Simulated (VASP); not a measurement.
# TiOs (Pm-3m) in VASP: equation of state, part 2 of 2

VASP 6.6.1. The steps go on from the part before.

## (5) Equation of state, PBE, 14.90 Å³/atom (volume scaled by 1.02)

File INCAR:

```
SYSTEM = TiOs
PREC = Accurate
ENCUT = 520
EDIFF = 1E-7
ISMEAR = -1
SIGMA = 0.05
LREAL = .FALSE.
LASPH = .TRUE.
NELM = 100
ALGO = Normal
ISIF = 2
LWAVE = .FALSE.
LCHARG = .FALSE.
GGA = PE
NBANDS = 17
```

File KPOINTS:

```
Automatic mesh
0
G
  9 9 9
  0 0 0
```

File POSCAR:

```
TiOs
1.0
    3.1003979454      0.0000000000      0.0000000000
    0.0000000000      3.1003979454      0.0000000000
    0.0000000000      0.0000000000      3.1003979454
Os Ti
1 1
Direct
    0.0000000000      0.0000000000      0.0000000000
    0.5000000000      0.5000000000      0.5000000000
```

Potentials or basis: VASP PAW PBE potentials, release 64 (Os, Ti_sv).

Command:

```sh
$ cat potpaw_PBE.64/Os/POTCAR potpaw_PBE.64/Ti_sv/POTCAR > POTCAR
$ mpirun -np 1 vasp_std > vasp.out
```

OUTCAR:

```text
SYSTEM = TiOs
   PREC = Accurate
   ENCUT = 520
   EDIFF = 1E-7
   ISMEAR = -1
   LREAL = .FALSE.
   LASPH = .TRUE.
   NELM = 100
   ISIF = 2
   GGA = PE

 ion  position               nearest neighbor table
   1  0.000  0.000  0.000-   2 2.69   2 2.69   2 2.69   2 2.69   2 2.69   2 2.69   2 2.69   2 2.69

   2  0.500  0.500  0.500-   1 2.69   1 2.69   1 2.69   1 2.69   1 2.69   1 2.69   1 2.69   1 2.69

  LATTYP: Found a simple cubic cell.
 ALAT       =     3.1003979454

  Lattice vectors:

 A1 = (   3.1003979454,   0.0000000000,   0.0000000000)
 A2 = (   0.0000000000,   3.1003979454,   0.0000000000)
 A3 = (   0.0000000000,   0.0000000000,   3.1003979454)

Analysis of symmetry for initial positions (statically):
=====================================================================
 Subroutine PRICEL returns:
 Original cell was already a primitive cell.

 Routine SETGRP: Setting up the symmetry group for a
 simple cubic supercell.

 Subroutine GETGRP returns: Found 48 space group operations
 (whereof 48 operations were pure point group operations)
 out of a pool of 48 trial point group operations.

The static configuration has the point symmetry O_h .

[... 168 lines left out ...]

  energy without entropy =      -20.50518443  energy(sigma->0) =      -20.50821708

 E-fermi :   9.1150     XC(G=0): -12.9894

 val. band max:        9.1111499921   @ k =   0.4444   0.4444   0.0000
 cond. band min:       9.1629399524   @ k =   0.3333   0.0000   0.0000
 fundamental gap:      0.0517899603
 Fermi energy:         9.1149640610

 k-point     1 :       0.0000    0.0000    0.0000
  band No.  band energies     occupation
      1     -47.9109      2.00000
      2     -24.0503      2.00000
      3     -24.0503      2.00000
      4     -24.0503      2.00000
      5       0.7343      2.00000
      6       4.0425      2.00000
[... 677 lines left out ...]
      4     -24.2197      2.00000
      5       5.4357      2.00000
      6       5.5828      2.00000
[... 9 lines left out ...]
     16      18.0650      0.00000
     17      18.5764      0.00000

------------------------ aborting loop because EDIFF is reached ----------------------------------------

  FORCE on cell =-STRESS in cart. coord.  units (eV):
  Direction    XX          YY          ZZ          XY          YZ          ZX
  --------------------------------------------------------------------------------------
  -------------------------------------------------------------------------------------
  Total       -0.2764436     -0.2764436     -0.2764436     -0.0000000     -0.0000000      0.0000000
  in kB      -14.8615745    -14.8615745    -14.8615745     -0.0000000     -0.0000000      0.0000000
  external PRESSURE =     -14.8615745 kB  Pullay stress =       0.0000000 kB

 VOLUME and BASIS-vectors are now :
 -----------------------------------------------------------------------------
  energy-cutoff  :      520.00
  volume of cell :       29.80
      direct lattice vectors                 reciprocal lattice vectors
     3.100397945  0.000000000  0.000000000     0.322539241  0.000000000  0.000000000
     0.000000000  3.100397945  0.000000000     0.000000000  0.322539241  0.000000000
     0.000000000  0.000000000  3.100397945     0.000000000  0.000000000  0.322539241

 POSITION                                       TOTAL-FORCE (eV/Angst)
 -----------------------------------------------------------------------------------
      0.00000      0.00000      0.00000         0.000000      0.000000      0.000000
      1.55020      1.55020      1.55020         0.000000      0.000000      0.000000
 -----------------------------------------------------------------------------------
    total drift:                                0.000000      0.000000     -0.000000

  FREE ENERGIE OF THE ION-ELECTRON SYSTEM (eV)
  ---------------------------------------------------
  free  energy   TOTEN  =       -20.5112497350 eV

  energy  without entropy=      -20.5051844302  energy(sigma->0) =      -20.50821708
```

OSZICAR:

```text
N       E                     dE             d eps       ncg     rms          rms(c)
DAV:   1     0.184172861218E+03    0.18417E+03   -0.10275E+04  1190   0.135E+03
DAV:   2    -0.555737202650E+01   -0.18973E+03   -0.18261E+03  1256   0.397E+02
DAV:   3    -0.219410919219E+02   -0.16384E+02   -0.16070E+02  1828   0.105E+02
DAV:   4    -0.226023153013E+02   -0.66122E+00   -0.65823E+00  1433   0.171E+01
DAV:   5    -0.226197193093E+02   -0.17404E-01   -0.17399E-01  1519   0.261E+00    0.150E+01
DAV:   6    -0.213361497153E+02    0.12836E+01   -0.10252E+01  1263   0.322E+01    0.105E+01
DAV:   7    -0.207313498073E+02    0.60480E+00   -0.60227E+00  1697   0.185E+01    0.423E+00
DAV:   8    -0.205120334840E+02    0.21932E+00   -0.11758E+00  1277   0.105E+01    0.142E+00
DAV:   9    -0.205112551134E+02    0.77837E-03   -0.10446E-01  1363   0.401E+00    0.460E-01
DAV:  10    -0.205111557264E+02    0.99387E-04   -0.10855E-02  1754   0.916E-01    0.163E-01
DAV:  11    -0.205112650761E+02   -0.10935E-03   -0.99927E-04  1327   0.283E-01    0.401E-02
DAV:  12    -0.205112487144E+02    0.16362E-04   -0.10721E-04  1400   0.107E-01    0.138E-02
DAV:  13    -0.205112496658E+02   -0.95145E-06   -0.80287E-06  1233   0.288E-02    0.517E-03
DAV:  14    -0.205112498248E+02   -0.15902E-06   -0.88386E-07  1317   0.101E-02    0.106E-03
DAV:  15    -0.205112497350E+02    0.89855E-07   -0.38413E-08   656   0.192E-03
   1 F= -.20511250E+02 E0= -.20508217E+02  d E =-.606530E-02
```

stdout:

```text
POSCAR found type information on POSCAR OsTi
 POSCAR found :  2 types and       2 ions
 scaLAPACK will be used
 LDA part: xc-table for (Slater+PW92), standard interpolation
 POSCAR, INCAR and KPOINTS ok, starting setup
 FFT: planning ... GRIDC
 FFT: planning ... GRID_SOFT
 FFT: planning ... GRID
 WAVECAR not read
 entering main loop
```

Wall time 10 s (1 thread of Intel Xeon Platinum 8488C (Sapphire Rapids), shared host); peak memory 0.15 GiB.

What came out:

- Free energy: -20.5112 eV
- Pressure: -1.5 GPa
- Band gap on the k mesh: none (metal or under the smearing width)

## (6) Equation of state, PBE, 15.19 Å³/atom (volume scaled by 1.04)

File INCAR:

```
SYSTEM = TiOs
PREC = Accurate
ENCUT = 520
EDIFF = 1E-7
ISMEAR = -1
SIGMA = 0.05
LREAL = .False.
LASPH = .True.
NELM = 80
ALGO = Normal
ISIF = 2
LWAVE = .False.
LCHARG = .False.
GGA = PE
NBANDS = 17
```

File KPOINTS:

```
Automatic mesh
0
Gamma
  9 9 9
  0 0 0
```

File POSCAR:

```
TiOs
1.0
    3.1205309638      0.0000000000      0.0000000000
    0.0000000000      3.1205309638      0.0000000000
    0.0000000000      0.0000000000      3.1205309638
Os Ti
1 1
Direct
    0.0000000000      0.0000000000      0.0000000000
    0.5000000000      0.5000000000      0.5000000000
```

Potentials or basis: VASP PAW PBE potentials, release 64 (Os, Ti_sv).

Command:

```sh
$ cat potpaw_PBE.64/Os/POTCAR potpaw_PBE.64/Ti_sv/POTCAR > POTCAR
$ mpirun -np 1 vasp_std > vasp.out
```

Wall time 18 s (1 thread of Intel Xeon Platinum 8488C (Sapphire Rapids), shared host); peak memory 0.15 GiB.

Results (log left out):

```
Free energy            : -20.4979 eV
Pressure               : -6.0 GPa
Band gap on the k mesh : none (metal or under the smearing width)
```

## (7) Equation of state, PBE, 15.49 Å³/atom (volume scaled by 1.06)

File INCAR:

```
ALGO = Normal ; EDIFF = 1E-7
ENCUT = 520 ; GGA = PE
ISIF = 2 ; ISMEAR = -1
LASPH = True ; LCHARG = False
LREAL = False ; LWAVE = False
NBANDS = 17 ; NELM = 100
PREC = Accurate ; SIGMA = 0.05
```

File KPOINTS:

```
k-points
0
Gamma
  9 9 9
```

File POSCAR:

```
TiOs
1.0
    3.1404074931      0.0000000000      0.0000000000
    0.0000000000      3.1404074931      0.0000000000
    0.0000000000      0.0000000000      3.1404074931
Os Ti
1 1
Direct
    0.0000000000      0.0000000000      0.0000000000
    0.5000000000      0.5000000000      0.5000000000
```

Command:

```sh
$ cat potpaw_PBE.64/Os/POTCAR potpaw_PBE.64/Ti_sv/POTCAR > POTCAR
$ mpirun -np 1 vasp_std > vasp.out
```

It took 10 s on 1 thread of Intel Xeon Platinum 8488C (Sapphire Rapids), shared host; peak memory 0.15 GiB.

It converged, with:

```yaml
Free_energy: -20.4690 eV
Pressure: -10.0 GPa
Band_gap_on_the_k_mesh: none (metal or under the smearing width)
```

## (8) Equation of state, PBE

Potentials or basis: VASP PAW PBE potentials, release 64 (Os, Ti_sv).

This step only gathers the single runs of the series.

Results:

* Equilibrium volume: 14.82 Å³/atom
* Bulk modulus: 246 GPa
* Pressure derivative of the bulk modulus: 4.3

Energy against volume, from the lowest point:
| volume (Å³/atom) | energy (meV/atom) |
| --- | --- |
| 13.733 | 69.35 |
| 14.025 | 35.45 |
| 14.317 | 13.38 |
| 14.609 | 1.92 |
| 14.901 | 0.00 |
| 15.193 | 6.67 |
| 15.486 | 21.10 |
